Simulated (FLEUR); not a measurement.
## AgI under changes of volume

One of the cells (29.346 Å³/atom); the others are scaled copies at fixed shape and fractional positions:

```
CELL_PARAMETERS angstrom
0.00000 3.08450 3.08450
3.08450 0.00000 3.08450
3.08450 3.08450 0.00000
ATOMIC_POSITIONS crystal
I 0.50000 0.50000 0.50000
Ag 0.00000 0.00000 0.00000
```


| Item | Value |
| --- | --- |
| Program | FLEUR MaX-R8.1 (later development tree) |
| Functional | PBEsol |
| Potentials or basis | all-electron |
| Basis | FLAPW |
| Kmax | 4.1 1/bohr |
| k mesh | 8 × 8 × 8 |
| Occupations | fermi-dirac, width 0.05 eV |
| Spin | no spin polarisation |

```csv
volume (Å³/atom),energy over the lowest point (meV/atom),gap on the mesh (eV)
27.586,0.00,0.46
28.173,5.96,0.52
28.759,14.73,0.58
29.346,?,?
29.933,38.92,0.68
30.520,53.74,0.73
31.107,70.15,0.78
```

Question: What does the run at 29.346 Å³/atom give?

Answer: Energy over the lowest point 25.80 meV/atom; gap on the mesh 0.63 eV.

Worked out: A Birch-Murnaghan fit of order 3 (a polynomial in V^(-2/3)) to the other rows has its minimum at 26.82 Å³/atom, just outside them, with B0 = V·E''(V) = 47 GPa and B' = 5.5. It gives 25.79 meV/atom at 29.346 Å³/atom, against the run's 25.80. A straight line through the other rows of the gap, of slope 2.64 eV per unit of ln V, gives 0.63 eV, against the run's 0.63.

Energies are extrapolated to zero smearing.

Caveats: spin-orbit coupling is left out, which moves the levels of the heavy elements.

A mesh can miss the band edges.

Run times: 7 timed runs behind this (PBEsol equation of state; inputs of 2 atoms) took 54 to 65 s of wall time each (median 60 s), on one thread of Arm Neoverse V1. Launch command: `inpgen -f crystal.txt -profile fastHighL; fleur_MPI`. The hosts were shared with other jobs.
